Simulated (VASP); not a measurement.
SrSi3Au:

```
Au Sr Si
1.0
    -2.21381    2.21381    4.95485
     2.21381   -2.21381    4.95485
     2.21381    2.21381   -4.95485
Au Sr Si
1 1 3
Direct
  0.63324 0.63324 0.00000
  0.99907 0.99907 0.00000
  0.75583 0.25583 0.50000
  0.25583 0.75583 0.50000
  0.37854 0.37854 0.00000
```

The cell is a database's computed one.

* Program: VASP 6.6.1
* Task: relaxation of cell and atoms
* Functional: PBEsol
* Dispersion: D4
* Potentials or basis: VASP PAW PBE potentials, release 64 (Au, Sr_sv, Si)
* Cutoff: 600 eV
* k mesh: 9 × 9 × 9
* Occupations: fermi-dirac, width 0.05 eV
* Spin: no spin polarisation

At the start: pressure -3.6 GPa; volume 19.43 Å³/atom.

How do energy, volume and symmetry change on relaxing?

Over 6 steps the energy falls by 9.6 meV/atom and the volume is 18.66 Å³/atom (-3.9 %); space group I4mm (No. 107, to 0.05 Å).

The path:
```csv
step,energy change (eV),largest force (eV/Å),pressure (GPa),volume (Å³)
1,0.0000,0.1848,-3.57,97.13
2,-0.0290,0.2316,2.50,91.18
3,-0.0451,0.1681,0.04,93.32
4,-0.0469,0.0678,0.03,93.29
5,-0.0474,0.0281,0.03,93.26
6,-0.0480,0.0174,-0.02,93.30
```

Final structure:
```cif
data_structure
_symmetry_space_group_name_H-M 'P 1'
_symmetry_Int_Tables_number 1
_cell_length_a 5.7985
_cell_length_b 5.7985
_cell_length_c 5.7985
_cell_angle_alpha 135.850
_cell_angle_beta 135.850
_cell_angle_gamma 64.212
_cell_volume 93.30
loop_
_atom_site_label
_atom_site_type_symbol
_atom_site_fract_x
_atom_site_fract_y
_atom_site_fract_z
_atom_site_occupancy
Au1 Au 0.63170 0.63170 0.00000 1
Sr1 Sr 0.99862 0.99862 0.00000 1
Si1 Si 0.75572 0.25572 0.50000 1
Si2 Si 0.25572 0.75572 0.50000 1
Si3 Si 0.38074 0.38074 0.00000 1
```

Caveat: the PAW data sets were made with another functional, which shifts forces and pressure a little; pairwise dispersion overbinds metals, which lowers pressure and volume.

Time and hardware: the PBEsol+D4 cell relaxation behind this (5 atoms in its input) needed 14 min (wall time) on one MPI rank of Intel Xeon Platinum 8259CL (Skylake/Cascade Lake). Launch command: `mpirun -np 1 vasp_std > vasp.out`. The host was shared, so the time is rough.
